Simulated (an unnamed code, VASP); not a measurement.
# CrI2: VASP beside the unnamed code

INCAR

```
  ALGO = Normal
  EDIFF = 1E-6
  ENCUT = 520
  GGA = PE
  ISIF = 2
  ISMEAR = -1
  ISPIN = 2
  LASPH = True
  LCHARG = False
  LMAXMIX = 4
  LORBIT = 11
  LREAL = False
  LWAVE = False
  MAGMOM = 0 0 0 0 4.5 4.5
  NBANDS = 39
  NELM = 100
  PREC = Accurate
  SIGMA = 0.05
```

The input KPOINTS:

```
k-points
0
Gamma
  8 8 2
```

The input POSCAR:

```
CrI2
1.0
    1.9575000000     -3.7800000000      0.0000000000
    1.9575000000      3.7800000000      0.0000000000
    0.0000000000      0.0000000000     13.5530000000
I Cr
4 2
Direct
    0.2070000000      0.7930000000      0.5000000000
    0.7930000000      0.2070000000      0.0000000000
    0.5300000000      0.4700000000      0.2410000000
    0.4700000000      0.5300000000      0.7410000000
    0.6640000000      0.3360000000      0.1200000000
    0.3360000000      0.6640000000      0.6200000000
```

input.yaml

```yaml
crystal:
  lattice:
    - [1.9575, -3.78, 0.0]
    - [1.9575, 3.78, 0.0]
    - [0.0, 0.0, 13.553]
  atoms:
    - { symbol: I, position: [0.207, 0.793, 0.5] }
    - { symbol: I, position: [0.793, 0.207, 0.0] }
    - { symbol: I, position: [0.53, 0.47, 0.241] }
    - { symbol: I, position: [0.47, 0.53, 0.741] }
    - { symbol: Cr, position: [0.664, 0.336, 0.12], spin: 4.5 }
    - { symbol: Cr, position: [0.336, 0.664, 0.62], spin: 4.5 }
hamiltonian:
  xc: pbe
  pseudopotentials: { kind: paw }
magnetization:
  spin_polarized: true
kpoints:
  mp_grid: { grid: [8, 8, 2] }
scf:
  occupations: { method: fermi_dirac, width: 0.05 }
output:
  forces: true
  stress: true
  eigenvalues: true
```

Alike in both runs: task single point; functional PBE; k mesh 8 × 8 × 2; occupations fermi-dirac, width 0.05 eV; collinear spin, ferromagnetic start.

|  | VASP | unnamed code |
| --- | --- | --- |
| version | VASP 6.6.1 | unnamed code |
| potentials or method | VASP PAW PBE potentials, release 64 (I, Cr_pv) | unnamed-code PAW |
| plane-wave cutoff (eV) | 520 | 420 |
| valence electrons in the cell | 52 | 96 |

The unnamed code gave:

```
gap on the k mesh at the Fermi level (eV)                     : none
rms of the force components (eV/Å)                            : 9.628
net moment per atom (μB)                                      : 1.09
size of the moment on the site where the two differ most (μB) : 2.17
```

Q: Estimate VASP's values.

A: gap on the k mesh at the Fermi level (eV): none; rms of the force components (eV/Å): 9.376; net moment per atom (μB): 1.06; size of the moment on the site where the two differ most (μB): 2.80.

Site moments also hang on the region over which each program counts them. Atom by atom the forces differ by 0.251 eV/Å (rms over components). A gap of «none» marks a metal or a gap that the smearing closes. The two sets of potentials don't hold the same shells in valence.

Caveats: semilocal functionals often make such compounds metallic where correlation or magnetic order opens a gap, which also shifts bond lengths; forces of over 1 eV/Å show positions far from the minimum, so gaps and moduli don't describe the material at rest. The runs have no spin-orbit coupling, so splittings on I are missing.

Cost of the runs:

|  | VASP | unnamed code |
| --- | --- | --- |
| wall time | not given | 87 s |
| run on | 1 core | 2 threads |
| processor | Intel Xeon 6975P-C (Granite Rapids) | Intel Xeon at 2.7 GHz |
| launch command | `mpirun -np 1 vasp_std > vasp.out` | `dft run input.yaml --threads 2 --pin off --max-ram 5120MiB --backend cpu --events-out ev --progress --plain --runs-dir out` |

Each time is that of a single run on a shared host, so it is rough. A run may also have computed things that aren't shown. The unnamed code was a development build. These times show the scale of the cost.
